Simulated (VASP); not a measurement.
Runs of VASP 6.6.1 on MgH2O2. The structure is trigonal, space group P-3m1 (No. 164). Conventional cell: a = 3.382 Å, b = 3.382 Å, c = 4.723 Å, α = 90.00°, β = 90.00°, γ = 120.00°. Around Mg (site symmetry -3m) lie 6 O at 2.19 Å. Around H (site symmetry 3m) lie 1 O at 0.97 Å. O (site symmetry 3m) has 1 H at 0.97 Å as nearest neighbours. The cell is a database's computed one.

```tsv
task	cell	cutoff (eV)	gap on the mesh (eV)	pressure (GPa)	largest force (eV/Å)
single point	P-3m1, 9.36 Å³/atom	520	3.76	-6.2	0.13
single point	P-3m1, 8.51 Å³/atom	520	4.13	-0.3	0.13
single point	biaxial strain in the a-b plane, c and atoms relaxed: +6.0 %	520	3.76	-6.2	0.13
single point	biaxial strain in the a-b plane, c and atoms relaxed: -6.0 %	520	4.13	6.5	(a)
relaxation of cell and atoms	relaxed	600	4.22	0.0	-
```

Alike in all rows: level PBE; potentials or basis VASP PAW PBE potentials, release 64 (Mg, H, O); no spin polarisation; k mesh 12 × 12 × 6; smearing gaussian 0.02 eV.

Question: Estimate the missing entries.

Answer: (a) 0.75.

A k mesh can miss the band edges.

Wall-clock times with 5 atoms in the input: PBE single point (4 runs), 27 to 50 s each; PBE cell relaxation, 6.1 min. They ran on one MPI rank of Intel Xeon Platinum 8488C (Sapphire Rapids). Launch command: `mpirun -np 1 vasp_std > vasp.out`. This isn't a like-for-like benchmark. The hosts were shared, so the times are rough.
